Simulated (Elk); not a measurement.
# Bands of YbSn

```yaml
crystal:
  lattice:
    - [3.47571, 0.00000, 0.00000]
    - [0.00000, 3.47571, 0.00000]
    - [0.00000, 0.00000, 4.51112]
  atoms:
    - { symbol: Yb, position: [0.50000, 0.50000, 0.50000] }
    - { symbol: Sn, position: [0.00000, 0.00000, 0.00000] }
```

Atoms are numbered in the order listed.

Structure from Materials Project entry mp-2806 (possibly hypothetical), not relaxed further.

Semilocal functionals without a Hubbard term describe localised f shells poorly; where the shell is localised, the real material differs.

Spin–orbit coupling is left out, though it moves levels of the heavy atoms by tenths of an eV or more.

Level of theory: DFT, PBE, all-electron APW+lo, Dirac cores, scalar-relativistic bands (Elk 11.2.3 with local patches).

Numerical set-up: a Γ-centred 8×8×7 k mesh, Fermi–Dirac smearing of 0.0816 eV, R·Kmax = 8 on the mean sphere radius, lmax = 10, no spin polarisation; no run of a second program bears this one out, and levels, gaps and moments can depend on Elk's basis and start.

Points in fractions of the reciprocal vectors of this cell: Γ (0, 0, 0), X (0, 0.5, 0), M (0.5, 0.5, 0), Z (0, 0, 0.5), R (0, 0.5, 0.5), A (0.5, 0.5, 0.5). The path joins them by straight lines in the order Γ–X–M–Γ–Z–R–A–Z–X; legs that retrace an earlier one aren't tabulated. Energies are in eV from the Fermi level.

Is there a gap?

none: bands cross the Fermi level, a metal.

List the levels between -8 and 6 eV at the symmetry points.


Γ: -1.02, -0.72, -0.53, -0.50 (×2), -0.47 (×2), -0.46, -0.11, 0.73, 3.41 (×2), 4.82 (×3)
X: -6.98, -4.58, -1.19, -0.57, -0.51, -0.50, -0.48, -0.45, -0.41, -0.41, 1.12, 2.50, 4.23, 5.28, 5.69
M: -5.62, -2.03 (×2), -0.66, -0.50 (×2), -0.43, -0.41, -0.35 (×2), 0.38, 1.87 (×2), 2.47, 2.53
Z: -5.04, -0.55, -0.50, -0.49 (×2), -0.46, -0.43 (×2), 0.97, 1.94 (×2), 3.15
R: -7.03, -3.08, -1.83, -0.75, -0.51 (×2), -0.50, -0.49, -0.44, -0.41, -0.40, 3.76, 4.10, 4.59, 5.04, 5.27
A: -4.70, -2.70 (×2), -2.32, -0.50 (×2), -0.46 (×2), -0.45, -0.42, -0.40, 3.12, 3.77 (×2), 4.20

Timing: the Elk run behind this (2 atoms in its input) took 2.3 min on one thread (processor not recorded). The command was `OMP_NUM_THREADS=1 elk`.
